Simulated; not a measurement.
**Be5Au: do energies and stresses tell the same story?**

These are results of DFT PBEsol, scalar-relativistic, plane waves, PAW, not measurements.

Cutoff 420 eV; k points 10×10×10 on the computed 6-atom cell (Γ-centred); Gaussian smearing, width 0.10 eV; no spin polarisation.

Relaxed cell: F-43m, a = 6.072 Å, b = 6.072 Å, c = 6.072 Å, α = 90.00°, β = 90.00°, γ = 90.00°, 6 atoms in the primitive cell. Whether it is the stable form of this composition wasn't checked.

Energies at zero smearing and pressures from the stress tensor, at volumes with shape and atoms relaxed:
```
V (Å³/atom) E − E(first) (meV/atom) P (GPa)
      8.209                     0.00    23.92
      8.489                   -35.17    16.54
      8.769                   -58.37    10.19
      9.049                   -71.28     4.72
      9.329                   -75.33     0.01
      9.609                   -71.70    -4.06
      9.888                   -61.47    -7.57
     10.262                   -39.08   -11.52
```

Problem. Check P = −dE/dV between neighbouring volumes, and get the bulk modulus from the pressures alone.

Solution. With 1 eV/Å³ = 160.2 GPa:
```csv
middle V (Å³/atom),−ΔE/ΔV (GPa),mean P (GPa)
8.349,20.132,20.230
8.629,13.285,13.365
8.909,7.391,7.458
9.189,2.315,2.366
9.469,-2.073,-2.028
9.748,-5.860,-5.819
10.075,-9.614,-9.549
```

The two differ by 0.10 GPa at most. The mean of two end pressures misses the average over a step by about ΔV² P″/12, up to 0.09 GPa here; with that taken off 0.01 GPa remains. Around V = 9.329 Å³/atom, the two neighbours give B = −V ΔP/ΔV = 9.329 × 8.79 / 0.560 = 146.5 GPa, against B0 = 145.8 GPa from the Birch–Murnaghan fit of the energies.

Spin–orbit coupling is left out, which can shift energies with elements as heavy as these.

Wall-clock times with 6 atoms in the input, where recorded: PBEsol relaxation (7 runs), 11 to 13 s each on one thread of Arm Neoverse V1; PBEsol cell relaxation, 20 s on one thread of Arm Neoverse V2; PBEsol single point, 2.2 min on one thread of Arm Neoverse V1. Launch command: `dft run input.yaml --threads 1 --pin off --max-ram 2560MiB --backend cpu --events-out ev --progress --plain --runs-dir out`. The times give a sense of scale, and aren't a controlled comparison. The hosts were shared with other jobs. The program was a development build.
